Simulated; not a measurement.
**SnSb (Fm-3m): elastic constants by finite strains**

Computed with PBEsol, PAW on the program's default frozen-core files (fitted under PBE), scalar-relativistic; not a measurement.

The cell comes from a PAW relaxation under the same functional.

Command:

```sh
dft run input.yaml --threads 1 --pin off --max-ram 2048MiB --backend cpu --events-out ev --progress --plain --runs-dir out
```

Input file:

```yaml
crystal:
  lattice:
    - [0.0, 3.04374813762, 3.04374813762]
    - [3.04374813762, 0.0, 3.04374813762]
    - [3.04374813762, 3.04374813762, 0.0]
  atoms:
    - { symbol: Sn, position: [0.0, 0.0, 0.0] }
    - { symbol: Sb, position: [0.5, 0.5, 0.5] }
kpoints:
  mp_grid: { grid: [12, 12, 12] }
scf:
  occupations: { method: fermi_dirac, width: 0.05 }
hamiltonian:
  xc: pbesol
  pseudopotentials: { kind: paw }
elastic:
  mode: relaxed_ion
  stencil: two_point
  amplitude: 0.008
```

Output:

```
Warning: RAYON_NUM_THREADS=1 ignored (pool sized by the plan → 1); use --threads N
Engine: dft, x86_64-unknown-linux-gnu
Pseudopotentials: kind: paw
Pseudopotential: Sn, paw, valence charge 14, recommended cutoff 420 eV (normal), Sn.paw
Pseudopotential: Sb, paw, valence charge 15, recommended cutoff 420 eV (normal), Sb.paw
Functional definition: PBEsol
  exchange = pbesol_x
  correlation = pbesol_c
Crystal: 2 atoms, lattice volume = 56.397 Å³
Basis set: ecut = 420 eV, 1067 PW (Γ), exchange–correlation on 60×60×60 points (8 copies of the dense FFT grid, shifted against one another)
Bands: 19, of which v1, the nominal top of the filled ones, is band 15 counted from 1 (14 counted from 0)
Symmetry: 48 space group operations
Space group: Fm-3m (ITA 225), of the structure as read, at distance tolerance 3.8e-5 Å
k-points: 72 of 1728
Non-local potential: Sn, projectors of the file, l = 0: 2, l = 1: 2, l = 2: 2, l = 3: 2
Non-local potential: Sb, projectors of the file, l = 0: 2, l = 1: 2, l = 2: 2, l = 3: 2
PAW form: soft (Blöchl's): semilocal exchange-correlation on the pseudo side does not see the compensation charge
PAW frozen core: Sn, regenerated for the run's functional, and the local potential with it (the file was generated under x = pbe(κ = 0.804, μ = 0.2195149727645171), c = pbe(β = 0.06672455060314922))
PAW frozen core: Sb, regenerated for the run's functional, and the local potential with it (the file was generated under x = pbe(κ = 0.804, μ = 0.2195149727645171), c = pbe(β = 0.06672455060314922))
PAW one-centre angular grid: Sn, 590 points (default); XC on 64 Gauss nodes
PAW one-centre angular grid: Sb, 590 points (default); XC on 64 Gauss nodes
Initial density: superposition of atomic densities (neutral atoms: chi_scale 0, normalization atom), corrected by the library's trained network
Initial wavefunctions: pseudopotential atomic-orbital guess
Functional: x = pbesol(κ = 0.804, μ = 0.12345679012345678), c = pbesol(β = 0.046)
[... 83 lines left out ...]
  E_vpaw       = -849.341609  (= ΣTr[D̂ρ^β])
  E_aug_tail   = -0.000002  (compensation charges beyond the density's cutoff)
  E_ewald      = -2824.242037
  E_core_change = 0.616697  (= ΣΔE_core)
  E_smearing   = -0.008743  (= −TS)
  E_closure    = -0.000000  (closes the sum)
  Σ components = -12357.913065   (vs F -12357.913065, Δ=0.00e0)
--- Forces (eV/Å), atoms counted from 1 ---
  atom   1  Sn    -0.00000000     0.00000000     0.00000000
  atom   2  Sb     0.00000000    -0.00000000    -0.00000000
  max |Σ_I F_I| component: 6.43e-29 eV/Å
--- Stress (GPa, compression-positive) ---
       -0.032368       0.000000      -0.000000
       -0.000000      -0.032368      -0.000000
       -0.000000       0.000000      -0.032368
  P = ⅓ Tr σ = -0.0324 GPa (-0.324 kbar)
--- Elastic constants: 2 strain directions × 2 members + reference (group order 48) ---
  dense FFT box of the reference and of every strained cell: 30×30×30
  strains applied: 11, 23; error gains: componentwise 1.00 (the most a stress slope's error grows in a printed constant), spectral 1.73 (1 for all six strains in a standard setting)
  C = ∂σ_k/∂η_j (tension-positive GPa; Voigt order 11 22 33 23 13 12):
       133.322     22.564     22.564     -0.000      0.000      0.000
        22.564    133.322     22.564      0.000     -0.000     -0.000
        22.564     22.564    133.322     -0.000     -0.000      0.000
         0.000     -0.000     -0.000     10.235     -0.000     -0.000
         0.000      0.000     -0.000      0.000     10.235     -0.000
        -0.000      0.000     -0.000     -0.000      0.000     10.235
  reference stress σ⁰ (GPa):      0.032      0.032      0.032      0.000      0.000     -0.000
  C* (energy form; C + prestress term) asymmetry max|C*_kj − C*_jk| = 7.105e-15 GPa — a small one proves nothing (zero by symmetry where the batch's group is 432, −43m or m−3m); a large one is finite-difference/SCF noise where ...
  moduli (Voigt/Reuss/Hill, GPa): K = 59.48/59.48/59.48   G = 28.29/15.19/21.74   E = 58.14   ν = 0.337
  mechanically stable: yes (min eigenvalue of sym C = 10.23 GPa)
  strain η (Voigt 11):  stress-route row diagonal C_11 = 133.32 GPa, energy-path curvature d²(F+E_count+ΔE)/dδ²/Ω₀ = 132.62 GPa
         δ    σ_11 (GPa)             F (eV)   n_scf  n_hpsi   n_pw
    -8.000e-3      -1.0652      -12357.9116291       9   64503   1107   relax 0 steps, max|allowed force component| 3.16e-30 eV/Å
     8.000e-3       1.0679      -12357.9115033       7   51298   1124   relax 0 steps, max|allowed force component| 3.23e-30 eV/Å
  strain η (Voigt 23):  stress-route row diagonal C_44 = 10.23 GPa, energy-path curvature d²(F+E_count+ΔE)/dδ²/Ω₀ = 10.17 GPa
         δ    σ_23 (GPa)             F (eV)   n_scf  n_hpsi   n_pw
    -8.000e-3      -0.0819      -12357.9129449       8   98710   1119   relax 0 steps, max|allowed force component| 1.52e-28 eV/Å
     8.000e-3       0.0819      -12357.9129449       7   89404   1119   relax 0 steps, max|allowed force component| 5.05e-29 eV/Å
```

The calculation finished and met its thresholds.

**Strained cells**

Elastic constants of a crystal by Kohn-Sham DFT: slopes of the stress over finite engineering strains of the given cell, Voigt indices, Cartesian axes as in the input; stress of each strained cell less that at rest, tension positive.

```tsv
strain component	strain	stress xx (GPa)	stress yy (GPa)	stress zz (GPa)	stress yz (GPa)	stress xz (GPa)	stress xy (GPa)	relaxation steps
xx	-0.008	-1.098	-0.1961	-0.1961	0	0	0	0
xx	0.008	1.036	0.165	0.165	0	0	0	0
yz	-0.008	-0.0028	0.0005	0.0005	-0.0819	0	0	0
yz	0.008	-0.0028	0.0005	0.0005	0.0819	0	0	0
```

Elastic constants:

```
Pressure at rest         : -0.032 GPa
Least elastic eigenvalue : 10.23 GPa
Elastically stable       : yes
```

| index | elastic (GPa) |
| --- | --- |
| 11 | 133.3 |
| 12 | 22.56 |
| 44 | 10.23 |

**Elastic moduli**

Hill averages of a grain aggregate, Debye temperature from the mean sound speed over directions.

| Property | Result |
| --- | --- |
| Bulk modulus | 59.48 GPa |
| Shear modulus | 21.74 GPa |
| Young modulus | 58.14 GPa |
| Poisson ratio | 0.3371 |
| Bulk over shear modulus | 2.736 |
| Elastic anisotropy index | 4.315 |
| Least young modulus | 29.04 GPa |
| Largest young modulus | 126.8 GPa |
| Longitudinal sound speed | 3535 m/s |
| Transverse sound speed | 1752 m/s |
| Elastic debye temperature | 177.7 K |
| Linear compressibility (x, y, z) | 5.604, 5.604, 5.604 1/TPa |
| Zener ratio | 0.1848 |
| Cauchy pressure | 12.33 GPa |

Keep in mind: frozen-core PAW files fitted under PBE, their cores solved anew for the functional of the run; responses of metals move with mesh and smearing; the softest shear constant rests on one k mesh, and a soft shear can herald a distortion on cooling.

Time and hardware: 31 s on 1 thread of Intel(R) Xeon(R) 6975P-C (Granite Rapids) (shared host), peak memory 0.6 GiB.
